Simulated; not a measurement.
## TiSi under changes of volume

One of the cells (14.684 Å³/atom); the others are scaled copies at fixed shape and fractional positions:

```
CELL_PARAMETERS angstrom
3.79895 0.00000 0.00000
0.00000 1.80670 2.13948
0.00000 -1.80670 2.13948
ATOMIC_POSITIONS crystal
Ti 0.00000 0.04484 0.04484
Si 0.50000 0.55666 0.55666
```

The cell comes from a database or a generator and needn't be the stable form of this composition.

```yaml
Program: an electronic-structure code
Functional: r2SCAN
Potentials_or_basis: built-in PAW
Cutoff: "500 eV (not typed: the program's choice for these potentials)"
k_mesh: 7 × 10 × 10
Occupations: fermi-dirac, width 0.05 eV
Spin: no spin polarisation
```

| volume (Å³/atom) | energy over the lowest point (meV/atom) | pressure (GPa) | largest force (eV/Å) |
| --- | --- | --- | --- |
| 13.803 | ? | ? | ? |
| 14.097 | 4.50 | 4.1 | 0.061 |
| 14.391 | 0.00 | 0.9 | 0.054 |
| 14.684 | 1.03 | -2.0 | 0.047 |
| 14.978 | 7.05 | -4.5 | 0.040 |
| 15.272 | 17.57 | -6.9 | 0.033 |
| 15.566 | 32.14 | -9.0 | 0.027 |

What does the run at 13.803 Å³/atom give?

Energy over the lowest point 15.12 meV/atom; pressure 7.5 GPa; largest force 0.068 eV/Å.

Worked out: A Birch-Murnaghan fit of order 3 (a polynomial in V^(-2/3)) to the other rows has its minimum at 14.48 Å³/atom with B0 = V·E''(V) = 144 GPa and B' = 4.2 at fixed shape and positions, which overstates the stiffness. It gives 15.16 meV/atom at 13.803 Å³/atom, against the run's 15.12, and -dE/dV = 7.6 GPa, against 7.5.

Energies are extrapolated to zero smearing.

Caveats: the PAW data sets come from PBE, with cores solved anew for the run's functional, which leaves a small shift of forces and pressure.

Timing: 7 timed runs behind this (r2SCAN single point; inputs of 2 atoms) needed 5.6 to 9.4 s of wall time each (median 6 s), on 2 threads of Arm Neoverse V1. Launch command: `dft run input.yaml --threads 2 --pin off --max-ram 5632MiB --backend cpu --events-out ev --progress --plain --runs-dir out`. The hosts were shared, and the program was a development build.
